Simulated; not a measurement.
input.yaml

```yaml
crystal:
  lattice:
    - [0.0039039, 2.3209032, 2.2988196]
    - [2.3197251, -0.0044583, 2.3071818]
    - [2.3216424, 2.3311827, -0.0063756]
  atoms:
    - { symbol: Hf, position: [0.4795735931, 0.5155822511, 0.5036168831] }
    - { symbol: B, position: [0.0204264069, -0.0155822511, -0.0036168831] }
basis:
  ecutwfc: 420
kpoints:
  mp_grid: { grid: [14, 14, 14] }
hamiltonian:
  xc: pbesol
scf:
  occupations: { method: gaussian, width: 0.1 }
output:
  forces: true
  stress: true
  eigenvalues: true
  populations: true
```

It can be run as
```bash
dft run input.yaml --threads 1 --pin off --backend cpu --events-out ev --progress --plain --runs-dir out  # memory cap (--max-ram) not shown
```

Computed with DFT PBEsol, scalar-relativistic, plane waves, PAW.

Abridged output:

```
Pseudopotentials: kind: paw
Pseudopotential: Hf, paw, valence charge 26, recommended cutoff 420 eV (normal)
Pseudopotential: B, paw, valence charge 3, recommended cutoff 420 eV (normal)
Functional definition: PBEsol
Crystal: 2 atoms, lattice volume = 24.900 Å³
Basis set: ecut = 420 eV, 531 PW (Γ), exchange–correlation on 48×48×48 points (8 copies of the dense FFT grid, shifted against one another)
Bands: 19, of which v1, the nominal top of the filled ones, is band 15 counted from 1 (14 counted from 0)
Symmetry: 1 space group operations
Space group: P1 (ITA 1), of the structure as read, at distance tolerance 2.9e-5 Å
k-points: 1376 of 2744 (time reversal used)
Initial density: superposition of atomic densities (neutral atoms: chi_scale 0, normalization atom), corrected by the library's trained network
Initial wavefunctions: pseudopotential atomic-orbital guess
Functional: x = pbesol(κ = 0.804, μ = 0.12345679), c = pbesol(β = 0.046)
SCF iter   1: F=—  HF=-15751.334693 eV  |F-HF|=—  |Δ(HF+E_count)|=         —  Δρ=6.58e-3  dr2=1.37e-2  ethr=1.77e-3  ⟨swp⟩=5.0  Hψ=110549  notcnv=0
SCF iter   2: F=—  HF=-15751.331547 eV  |F-HF|=—  |Δ(HF+E_count)|=   3.15e-3  Δρ=3.63e-3  dr2=4.05e-3  ethr=4.74e-5  ⟨swp⟩=1.3  Hψ=37753  notcnv=0
SCF iter   3: F=—  HF=-15751.330461 eV  |F-HF|=—  |Δ(HF+E_count)|=   1.09e-3  Δρ=5.45e-4  dr2=5.50e-5  ethr=1.40e-5  ⟨swp⟩=2.1  Hψ=32077  notcnv=0
SCF iter   4: F=—  HF=-15751.330418 eV  |F-HF|=—  |Δ(HF+E_count)|=   4.25e-5  Δρ=3.98e-4  dr2=3.92e-5  ethr=1.90e-7  ⟨swp⟩=2.4  Hψ=48997  notcnv=0
SCF iter   5: F=—  HF=-15751.330398 eV  |F-HF|=—  |Δ(HF+E_count)|=   2.01e-5  Δρ=1.73e-4  dr2=7.96e-6  ethr=1.35e-7  ⟨swp⟩=2.4  Hψ=45618  notcnv=0
SCF iter   6: F=—  HF=-15751.330392 eV  |F-HF|=—  |Δ(HF+E_count)|=   6.03e-6  Δρ=3.41e-5  dr2=3.12e-7  ethr=2.74e-8  ⟨swp⟩=2.0  Hψ=45843  notcnv=0
SCF iter   7: F=-15751.330392 eV  HF=-15751.330392 eV  |F-HF|=2.61e-8  |Δ(HF+E_count)|=   5.06e-7  Δρ=9.00e-6  dr2=1.61e-8  ethr=3.45e-10  ⟨swp⟩=7.6  Hψ=142831  notcnv=0
SCF 1 converged in 7 iterations: F = -15751.330392 eV  dr2 = 1.61e-8
SCF converged after 7 iterations
Free energy (F): -15751.330392 eV
Harris-Foulkes:  -15751.330392 eV  (|F-HF|=2.61e-8)
Internal energy: -15751.325075 eV  (E = F + TS)
E sigma→0 (E₀):  -15751.327733 eV
Entropy (-TS):   -0.005317 eV (-2.658 meV/atom)
Fermi energy:    19.325197 eV
--- Per-component energies (eV) ---
  E_band       = 110.669250
  E_kinetic    = 478.303650
  E_local      = -5049.335570  (includes V_loc(G=0)·N_el)
  E_nonlocal   = -1224.208574
  E_hartree    = 2400.636093
  E_xc         = -332.322885
  E_vxc        = -307.535833  (∫ρ·V_xc dr)
  E_paw        = -6884.899568  (= ΣΔE_a)
  E_vpaw       = 1412.162577  (= ΣTr[D̂ρ^β])
  E_aug_tail   = -0.000005  (compensation charges beyond the density's cutoff)
  E_ewald      = -5140.764019
  E_core_change = 1.265803  (= ΣΔE_core)
  E_smearing   = -0.005317  (= −TS)
--- Forces (eV/Å), atoms counted from 1 ---
  atom   1  Hf    -0.97678841     0.81121092     0.24360899
  atom   2  B      0.97678178    -0.81120511    -0.24360720
--- Stress (GPa, compression-positive) ---
       22.573306       0.807398       0.218839
        0.807398      20.023680       0.115176
        0.218839       0.115176      22.820353
  P = ⅓ Tr σ = 21.8058 GPa (218.058 kbar)
--- Band table (eV; the first three rows and the last of 1376) ---
  k-point 0: bands = ["-40.5750", "-9.0924", "-9.0879", "-9.0774", "9.4176", "9.4277", "9.4280", "9.4306", "9.5168", "9.5176", "9.5184", "9.8120", "21.1801", "21.2357", "21.3761", "22.5322", "23.0446", "23.7109", "24.0671"]
  k-point 1: bands = ["-40.5729", "-9.1285", "-9.0918", "-9.0820", "9.4215", "9.4279", "9.4302", "9.4332", "9.5139", "9.5148", "9.5181", "9.9565", "20.6686", "21.1997", "21.2874", "22.2877", "22.4410", "23.5206", "25.0765"]
  k-point 2: bands = ["-40.5669", "-9.2308", "-9.1021", "-9.0930", "9.4212", "9.4353", "9.4374", "9.4414", "9.5056", "9.5063", "9.5184", "10.3781", "19.7295", "20.5693", "20.6910", "22.2770", "22.3514", "23.8540", "26.6287"]
  k-point 1375: bands = ["-40.5311", "-9.7955", "-9.1689", "-9.1586", "9.4031", "9.4546", "9.4547", "9.4797", "9.4986", "9.5026", "9.5200", "14.3098", "15.3261", "17.9264", "18.0250", "25.6105", "25.7203", "26.7451", "27.6038"]
--- Löwdin populations: 2 sites ---
  site symbol q [e]
     0     Hf     25.4476
     1      B      3.5287
  spilling = 0.000817 (of n_electrons = 29.000000)
```

The calculation finished and met its thresholds.

Spin–orbit coupling is left out, which can shift energies with elements as heavy as these.

Timing: the PBEsol single point behind this (2 atoms in its input) took 67 s of wall time on one thread (processor not recorded). The program was a development build.
